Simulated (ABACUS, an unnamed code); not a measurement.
This is a calculation of RbAu for ABACUS 3.10.1. Atoms were shifted at random by some hundredths of an Å from the given cell, which wasn't relaxed again for these runs. 

Contents of INPUT:

```
INPUT_PARAMETERS
suffix              RbAu
calculation         scf
basis_type          pw
pseudo_dir          ./
symmetry            1
dft_functional      pbesol
ecutwfc             76
pseudo_rcut         7
nspin               1
nbands              18
ks_solver           dav
smearing_method     fd
smearing_sigma      0.00367493
scf_thr             1e-08
scf_nmax            100
mixing_type         broyden
mixing_beta         0.7
cal_force           1
cal_stress          1
kpar                4
```

Contents of STRU:

```
ATOMIC_SPECIES
Au 196.9666 Au.upf
Rb 85.4678 Rb.upf

LATTICE_CONSTANT
1.8897261246

LATTICE_VECTORS
4.0980000000 0.0000000000 0.0000000000
0.0000000000 4.0980000000 0.0000000000
0.0000000000 0.0000000000 4.0980000000

ATOMIC_POSITIONS
Direct

Au
0.0
1
0.0004550000 0.0009110000 -0.0010160000 1 1 1

Rb
0.0
1
0.4988870000 0.5020040000 0.4906010000 1 1 1
```

Contents of KPT:

```
K_POINTS
0
Gamma
7 7 7 0 0 0
```

Potentials or basis: PseudoDojo NC SR 0.4.1 PBEsol standard, plane waves.

The run is started by

```sh
$ OMP_NUM_THREADS=1 mpirun -np 4 abacus > log
```

Task: What does the same run look like in the unnamed code? Potentials or basis there: all-electron LAPW, scalar-relativistic.

Result: As run (cutoffs and basis follow the program's own potentials, and thresholds, step limits or extra output files can differ):

File input.yaml:

```yaml
crystal:
  lattice:
    - [4.098, 0.0, 0.0]
    - [0.0, 4.098, 0.0]
    - [0.0, 0.0, 4.098]
  atoms:
    - { symbol: Au, position: [0.000455, 0.000911, -0.001016] }
    - { symbol: Rb, position: [0.498887, 0.502004, 0.490601] }
kpoints:
  mp_grid: { grid: [7, 7, 7] }
scf:
  occupations: { method: fermi_dirac, width: 0.05 }
hamiltonian:
  xc: pbesol
  pseudopotentials: { kind: all_electron, lapw: { basis_error: 0.001 } }
output:
  forces: true
  stress: true
  eigenvalues: true
  populations: true
```

Potentials or basis: all-electron LAPW, scalar-relativistic.

The run is started by

```bash
$ dft run input.yaml --threads 1 --pin off --max-ram 3072MiB --backend cpu --events-out ev --progress --plain --runs-dir out
```

Both were run:

|  | ABACUS | unnamed code |
| --- | --- | --- |
| Pressure | -0.8 GPa | -0.8 GPa |

Where the unnamed code's input types no cutoff or centring, it takes its own default and a Γ-centred mesh.

Pressure is positive in compression.

Wall time with 2 atoms in the input: PBEsol single point in the unnamed code, 74 s on one thread of Arm Neoverse V2. The hosts were shared, so the times are rough. The unnamed code was a development build.
